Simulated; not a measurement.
The system is NiO2.

```
Ni O
1.0
     2.43770   -1.40705    0.00000
     2.43770    1.40705    0.00000
    -1.60732    0.00000    4.52531
Ni O
1 2
Direct
  0.00000 0.00000 0.00000
  0.26200 0.26200 0.76900
  0.73800 0.73800 0.23100
```

Base run:

```yaml
Program: an electronic-structure code
Functional: PBEsol
Potentials_or_basis: built-in PAW
Cutoff: 420 eV
Density_cutoff: 1680 eV
k_mesh: 11 × 11 × 6
Occupations: fermi-dirac, width 0.05 eV
Spin: collinear spin, ferromagnetic start
Starting_moments: "[1.0, 0.0, 0.0] μB"
Hubbard_terms: Ni d U = 4 eV
```

Its results: band gap on the k mesh 1.03 eV, indirect (least direct gap 1.31 eV); pressure -16.8 GPa; net moment 0.00 μB per cell; largest force 1.990 eV/Å.

Q: The run is repeated on the same cell with these changes: hubbard terms from Ni d U = 4 eV to Ni d U = 1 eV. What comes out?

A: Band gap on the k mesh 0.84 eV, indirect (least direct gap 0.99 eV); pressure -17.3 GPa; net moment 0.00 μB per cell; largest force 2.082 eV/Å.

Caveats: the magnetic or orbital state may not be the lowest; the PAW data sets come from PBE, with cores solved anew for the run's functional, which leaves a small shift of forces and pressure; forces of over 1 eV/Å show positions far from the minimum, so gaps and moduli don't describe the material at rest.

Not every run made on this cell is shown here.

Of two timed runs behind this (PBEsol+U band structure; inputs of 3 atoms), the shorter took 56 s of wall time and the longer 72 s, on 2 threads of AMD EPYC (Zen 3). Launch command: `dft run input.yaml --threads 2 --pin off --max-ram 5632MiB --backend cpu --events-out ev --progress --plain --runs-dir out`. The hosts were shared, and the program was a development build.
